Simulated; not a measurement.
# Molecular dynamics of NaHO

input.yaml

```yaml
crystal:
  lattice:
    - [6.7569, 0.0, 0.0]
    - [0.0, 6.9589, 0.0]
    - [-1.288247, 0.0, 5.774121]
  atoms:
    - { symbol: Na, position: [0.34, 0.375, 0.821] }
    - { symbol: Na, position: [0.16, 0.125, 0.179] }
    - { symbol: H, position: [0.4635, 0.375, 0.389] }
    - { symbol: H, position: [0.0365, 0.125, 0.611] }
    - { symbol: O, position: [0.418, 0.375, 0.236] }
    - { symbol: O, position: [0.082, 0.125, 0.764] }
    - { symbol: Na, position: [0.34, 0.875, 0.821] }
    - { symbol: Na, position: [0.16, 0.625, 0.179] }
    - { symbol: H, position: [0.4635, 0.875, 0.389] }
    - { symbol: H, position: [0.0365, 0.625, 0.611] }
    - { symbol: O, position: [0.418, 0.875, 0.236] }
    - { symbol: O, position: [0.082, 0.625, 0.764] }
    - { symbol: Na, position: [0.84, 0.375, 0.821] }
    - { symbol: Na, position: [0.66, 0.125, 0.179] }
    - { symbol: H, position: [0.9635, 0.375, 0.389] }
    - { symbol: H, position: [0.5365, 0.125, 0.611] }
    - { symbol: O, position: [0.918, 0.375, 0.236] }
    - { symbol: O, position: [0.582, 0.125, 0.764] }
    - { symbol: Na, position: [0.84, 0.875, 0.821] }
    - { symbol: Na, position: [0.66, 0.625, 0.179] }
    - { symbol: H, position: [0.9635, 0.875, 0.389] }
    - { symbol: H, position: [0.5365, 0.625, 0.611] }
    - { symbol: O, position: [0.918, 0.875, 0.236] }
    - { symbol: O, position: [0.582, 0.625, 0.764] }
basis:
  ecutwfc: 420.0
kpoints:
  mp_grid: { grid: [2, 1, 2] }
hamiltonian:
  xc: pbe
scf:
  occupations: { method: fermi_dirac, width: 0.05 }
  lower_state_search: "off"
md:
  timestep: 0.5
  n_steps: 150
  ensemble: nvt_langevin
  temperature: 500.0
  initial_velocities: maxwell_boltzmann
  seed: 117256
  friction: 0.5
```

Run as:

```bash
$ dft run input.yaml --threads 1 --pin off --max-ram 3072MiB --backend cpu --events-out ev --progress --plain --runs-dir out
```

It starts from an unrelaxed structure (largest force component 5.10 eV/Å).

Output, in part (step lines):

```
md step     0: t =     0.00 fs  T =   479.2 K  F+E_penalty+E_count = -16567.74026727 eV  E_kin = 1.486490 eV  (8 SCF iters)
md step     1: t =     0.50 fs  T =   538.4 K  F+E_penalty+E_count = -16567.85066000 eV  E_kin = 1.670364 eV  (8 SCF iters)
md step     2: t =     1.00 fs  T =   605.5 K  F+E_penalty+E_count = -16568.26546986 eV  E_kin = 1.878307 eV  (9 SCF iters)
md step     3: t =     1.50 fs  T =   711.7 K  F+E_penalty+E_count = -16568.65394017 eV  E_kin = 2.207774 eV  (9 SCF iters)
md step     4: t =     2.00 fs  T =   626.7 K  F+E_penalty+E_count = -16568.87342280 eV  E_kin = 1.944052 eV  (9 SCF iters)
md step     5: t =     2.50 fs  T =   648.6 K  F+E_penalty+E_count = -16568.93218769 eV  E_kin = 2.012139 eV  (8 SCF iters)
md step     6: t =     3.00 fs  T =   638.8 K  F+E_penalty+E_count = -16568.89449216 eV  E_kin = 1.981577 eV  (7 SCF iters)
md step     7: t =     3.50 fs  T =   578.1 K  F+E_penalty+E_count = -16568.83926581 eV  E_kin = 1.793513 eV  (8 SCF iters)
[... lines left out ...]
md step   150: t =    75.00 fs  T =   599.8 K  F+E_penalty+E_count = -16568.74626418 eV  E_kin = 1.860727 eV  (8 SCF iters)
```

The steps, from the saved trajectory:

```
time (fs)  T (K)  potential energy less start (eV)
      0.0    479                             0.000
      2.5    649                            -1.192
      5.0    555                            -1.131
      7.5    504                            -1.296
     10.0    685                            -1.140
     12.5    435                            -1.120
     15.0    430                            -1.184
     17.5    527                            -1.195
     20.0    572                            -1.145
     22.5    516                            -0.954
     25.0    416                            -1.006
     27.5    516                            -1.045
     30.0    345                            -0.990
     32.5    608                            -0.819
     35.0    547                            -0.782
     37.5    507                            -0.915
     40.0    458                            -1.052
     42.5    530                            -0.907
     45.0    563                            -0.902
     47.5    526                            -0.784
     50.0    403                            -0.954
     52.5    362                            -1.044
     55.0    429                            -1.007
     57.5    429                            -1.039
     60.0    449                            -0.978
     62.5    375                            -0.947
     65.0    482                            -1.050
     67.5    575                            -0.923
     70.0    389                            -0.888
     72.5    462                            -0.819
     75.0    600                            -1.006
```

The run went to its last step. A run of 0.075 ps of so small a system gives no equilibrium averages. The friction is so strong that the motion is overdamped, so the time scale means little. Limits of this set-up: coarse k mesh.

Mean squared displacements from the first frame to the last, about the centre of mass: Na 0.01 Å², H 0.05 Å², O 0.01 Å².

Last frame:

```xyz
24
Lattice="6.7569 0.0000 0.0000 0.0000 6.9589 0.0000 -1.2882 0.0000 5.7741" Properties=species:S:1:pos:R:3
Na 1.290 2.635 4.726
Na 0.834 0.876 0.992
H 2.576 2.541 2.339
H -0.263 0.768 3.475
O 2.473 2.592 1.334
O -0.396 0.834 4.456
Na 1.312 6.113 4.636
Na 0.844 4.322 1.189
H 2.642 6.204 2.258
H -0.744 4.156 3.642
O 2.589 6.068 1.302
O -0.397 4.482 4.478
Na 4.586 2.592 4.806
Na 4.194 0.848 1.001
H 6.088 2.494 2.266
H 2.893 0.822 3.493
O 5.960 2.566 1.343
O 2.994 0.744 4.420
Na 4.600 6.056 4.705
Na 4.303 4.406 1.023
H 5.950 5.813 2.388
H 2.537 4.342 3.605
O 5.971 6.140 1.475
O 3.020 4.318 4.452
```

Run time: 11 min on 1 thread of Arm Neoverse V1, on a shared host, peak memory 0.52 GiB.
